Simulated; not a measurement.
## ScGe: what symmetry allows forces and stress to be

```
Sc Ge
1.0
     2.00485   -5.05084    0.00000
     2.00485    5.05084    0.00000
     0.00000    0.00000    3.77495
Sc Ge
2 2
Direct
  0.86301 0.13699 0.75000
  0.13699 0.86301 0.25000
  0.58951 0.41049 0.78974
  0.41049 0.58951 0.25000
```

Level of theory: DFT PBE, scalar-relativistic, plane waves, PAW.

Cutoff 420 eV; k points 10×10×10 on the computed 4-atom cell (Γ-centred); Gaussian smearing, width 0.10 eV; no spin polarisation.

This distorted cell has space group Cm, with 2 operations.

Problem. Without a calculation: in which directions can each atom feel a force?

Solution. A force must be left unchanged by every operation that keeps its atom in place, so it lies in the space that those operations leave fixed. Atoms that the group maps onto each other feel forces of one size.
```
atom site symmetry operations at the site equivalent to atom allowed force (Cartesian)
 Sc1              m                       2                   1  in the plane normal to (1.00, 0.00, 0.00)
 Sc2              m                       2                   2  in the plane normal to (1.00, 0.00, 0.00)
 Ge3              m                       2                   3  in the plane normal to (1.00, 0.00, 0.00)
 Ge4              m                       2                   4  in the plane normal to (1.00, 0.00, 0.00)
```

That leaves 8 independent force components of 12, tied by 2 conditions that the forces sum to zero, so 6 remain. A relaxation in this cell that keeps the symmetry moves the atoms in these directions alone.

Problem. And the stress tensor?

Solution. It must be invariant under the point group, which leaves 4 independent components: xz, xy vanish.

Problem. Do the computed values obey this?

Solution. Yes. Forces (eV/Å):
```
Sc1  0.000 -0.012  0.123
Sc2  0.000 -0.019  0.678
Ge3  0.000 -0.159 -1.217
Ge4  0.000  0.190  0.416
```

Stress (GPa, compression positive, xx yy zz yz xz xy): 1.48 1.30 1.51 0.76 0.00 0.00. The program imposes the same operations on density, forces and stress, so this confirms the analysis and is no independent test of the calculation.

Cost: the PBE single point behind this (4 atoms in its input) needed 68 s of wall time on one thread (processor not recorded). Launch command: `dft run input.yaml --threads 1 --pin off --max-ram 1331MiB --backend cpu --events-out ev --progress --plain --runs-dir out`. The program was a development build.
